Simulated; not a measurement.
# Cd on a Ga site in Ga2O3, calculated

Computed with a plane-wave PAW code (scalar-relativistic, PAW set soft_2): PBE, collinear spin where a state has unpaired electrons to hold, 420 eV cutoff, k-mesh 2×2×2 shifted by half a step.

The relaxed host crystal (Kohn–Sham gap 2.01 eV over the whole zone):

```cif
data_structure
_symmetry_space_group_name_H-M 'P 1'
_symmetry_Int_Tables_number 1
_cell_length_a 6.4151
_cell_length_b 6.4151
_cell_length_c 5.8776
_cell_angle_alpha 103.293
_cell_angle_beta 103.293
_cell_angle_gamma 27.810
_cell_volume 109.64
loop_
_atom_site_label
_atom_site_type_symbol
_atom_site_fract_x
_atom_site_fract_y
_atom_site_fract_z
_atom_site_occupancy
Ga1 Ga 0.34150 0.34150 0.68582 1
Ga2 Ga 0.65850 0.65850 0.31418 1
Ga3 Ga 0.91007 0.91007 0.20527 1
Ga4 Ga 0.08993 0.08993 0.79473 1
O1 O 0.50397 0.50397 0.74331 1
O2 O 0.49603 0.49603 0.25669 1
O3 O 0.82630 0.82630 0.43566 1
O4 O 0.17370 0.17370 0.56434 1
O5 O 0.16351 0.16351 0.10920 1
O6 O 0.83649 0.83649 0.89080 1
```

Supercell of 40 atoms, rows of the matrix [[0,-1,-1],[-2,1,0],[-2,2,-1]] times the cell vectors; Cd on a Ga site at (0.341, 0.341, 0.686) in fractions of the cell above. Atoms are relaxed at the host's cell; charged cells sit in a uniform background.

The defect was relaxed in the charges 0, -1. Distances from the Cd atom (Å), by shell of the perfect crystal:

| shell | perfect crystal | state A | state B |
| --- | --- | --- | --- |
| 3 O | 1.97 | 2.18 (2.15 to 2.19) | 2.19 (2.16 to 2.21) |
| 1 O | 2.04 | 2.27 | 2.29 |
| 2 O | 2.11 | 2.28 | 2.34 |
| 2 Ga | 3.08 | 3.12 | 3.11 |

| state | moment of the cell (μB) | moment on Cd (μB) | gap of the cell on the mesh (eV) | carriers |
| --- | --- | --- | --- | --- |
| A | 1.00 | 0.09 | 0.01 | in a band of the host or near its edge |
| B | 0.00 | 0.00 | 2.76 | none in the bands |

On this mesh the host's own supercell has a gap of 2.96 eV.

Task: Which state has which charge?

Result: A has charge 0; B has charge -1.

Task: What do these numbers say about the valence and the carriers?

Result: At charge 0 a carrier lies in a band of the host or at its edge (levels aligned by the semicore states), so it isn't shown to be bound to the defect (semilocal functionals spread carriers too far and can miss a bound one), and no level is taken from that state.

No formation energy is given, since the neutral cell holds a carrier in a band.

Caveats: semilocal functionals make gaps too small, which shifts levels too; small supercell, so energies and levels can be off by tenths of an eV; only one start was made, so other minima are possible.

Cadmium acts here as a divalent ion on a trivalent site, an acceptor one electron short in the neutral cell and closed-shell once that electron is supplied. The oxygen neighbours move outward in both charge states, the nearest shell from 1.97 to 2.18 or 2.19 Å, because Cd²⁺ is much larger than Ga³⁺. Charging adds only a little to this, as expected if the electron enters oxygen-derived valence states rather than a Cd–O bonding orbital.

Only 0.09 of the 1.00 μB in the neutral cell lies on Cd, which argues against Cd³⁺ and suggests a hole mainly of O 2p character, with the Cd 4d shell still full. The band-like hole is at odds with the established picture of Ga2O3, where holes self-trap on oxygen and divalent acceptors are deep; residual self-interaction in the O 2p states is the likely cause. The result therefore supports the acceptor assignment, but not shallow acceptor behaviour or p-type conduction.

Time and hardware: 6 of the runs behind this took 5.7 s to 3.7 min of wall time each (median 42 s), on 8 threads of Arm Neoverse V2. Among them: PBE single point (40 atoms), 5.7 s; PBE cell relaxation (10 atoms), 33 s; PBE relaxation (2 runs, 40 atoms), 51 s to 3.4 min each; PBE phonon run, 3.7 min. Launch command: `dft run input.yaml --threads 8 --pin off --max-ram 16384MiB --backend cpu --events-out ev --progress --plain --runs-dir out`. Each time covers all that its run computed. The machines were shared with other jobs. The program was a development build.
